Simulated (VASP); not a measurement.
# ScF3 under changes of volume

One of the cells (16.473 Å³/atom); the others are scaled copies at fixed shape and fractional positions:

```
CELL_PARAMETERS angstrom
4.03902 0.00000 0.00000
0.00000 4.03902 0.00000
0.00000 0.00000 4.03902
ATOMIC_POSITIONS crystal
Sc 0.00000 0.00000 0.00000
F 0.00000 0.00000 0.50000
F 0.00000 0.50000 0.00000
F 0.50000 0.00000 0.00000
```

- Program: VASP 6.6.1
- Functional: PBEsol
- Potentials or basis: VASP PAW PBE potentials, release 64 (Sc_sv, F)
- Cutoff: 520 eV
- k mesh: 7 × 7 × 7
- Occupations: fermi-dirac, width 0.05 eV
- Spin: no spin polarisation

| volume (Å³/atom) | energy over the lowest point (meV/atom) | pressure (GPa) | gap on the mesh (eV) |
| --- | --- | --- | --- |
| 15.181 | ? | ? | ? |
| 15.504 | 15.21 | 5.6 | 6.51 |
| 15.827 | 5.76 | 3.2 | 6.40 |
| 16.473 | 0.00 | -0.9 | 6.20 |
| 16.796 | 2.91 | -2.6 | 6.09 |
| 17.119 | 9.08 | -4.2 | 5.99 |

What does the run at 15.181 Å³/atom give?

Energy over the lowest point 29.83 meV/atom; pressure 8.2 GPa; gap on the mesh 6.62 eV.

Worked out: A Birch-Murnaghan fit of order 3 (a polynomial in V^(-2/3)) to the other rows has its minimum at 16.38 Å³/atom with B0 = V·E''(V) = 96 GPa and B' = 4.3. It gives 29.73 meV/atom at 15.181 Å³/atom, against the run's 29.83, and -dE/dV = 8.5 GPa, against 8.2. A straight line through the other rows of the gap, of slope -5.23 eV per unit of ln V, extrapolates to 6.62 eV, against the run's 6.62.

Energies are extrapolated to zero smearing.

Caveats: the PAW data sets were made with another functional, which shifts forces and pressure a little; an odd mesh through Γ misses points on the zone boundary, where band edges often lie.

Time and hardware: 5 timed runs behind this (PBEsol equation of state; inputs of 4 atoms) took 32 to 33 s of wall time each (median 32 s), on one MPI rank of AMD EPYC 7R43 (Zen 3). Launch command: `mpirun -np 1 vasp_std > vasp.out`. The hosts were shared, so the times are rough.
